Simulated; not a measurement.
MnCl2 (Scacchite):

```
Mn Cl
1.0
     1.84300    1.06406    5.82333
    -1.84300    1.06406    5.82333
     0.00000   -2.12811    5.82333
Mn Cl
1 2
Cartesian
  0.0000 0.0000 0.0000
  0.0000 0.0000 13.1025
  0.0000 0.0000 4.3675
```

Base run:

- Program: an electronic-structure code
- Functional: HSE06 form with a typed share of exact exchange
- Potentials or basis: built-in PAW
- Cutoff: 420 eV (not typed: the program's choice for these potentials)
- k mesh: 5 × 5 × 5
- Occupations: fermi-dirac, width 0.05 eV
- Spin: collinear spin, ferromagnetic start
- Starting moments: [4.0, 0.0, 0.0] μB

Its results: band gap on the k mesh 4.65 eV, indirect (least direct gap 4.74 eV); pressure -0.8 GPa; net moment 5.00 μB per cell; site moments Mn +4.54; Cl +0.08 μB; largest force 0.572 eV/Å.

The run is repeated on the same cell with these changes: screening (1/å) from 0.2 to 0.1. What comes out?

Band gap on the k mesh 5.00 eV, indirect (least direct gap 5.09 eV); pressure -0.8 GPa; net moment 5.00 μB per cell; site moments Mn +4.54; Cl +0.08 μB; largest force 0.576 eV/Å.

Caveats: the magnetic or orbital state may not be the lowest; odd divisions of the mesh miss points on the zone boundary, where band edges often lie, so the gap on the mesh can be too wide; the cell's inner coordinates are idealised or old, which leaves forces on the atoms; a cell with one magnetic atom can't hold antiferromagnetic order, which such compounds often take; the PAW data sets come from PBE, with cores solved anew for the run's functional, which leaves a small shift of forces and pressure; the thresholds are loose for stress.

A k mesh can miss the band edges.

Cost: two timed runs behind this (inputs of 3 atoms) took 1.8 min of wall time each, on 2 threads of Intel Xeon 6975P-C (Granite Rapids). Launch command: `dft run input.yaml --threads 2 --pin off --max-ram 5632MiB --backend cpu --events-out ev --progress --plain --runs-dir out`. The hosts were shared, so the times are rough. The program was a development build.
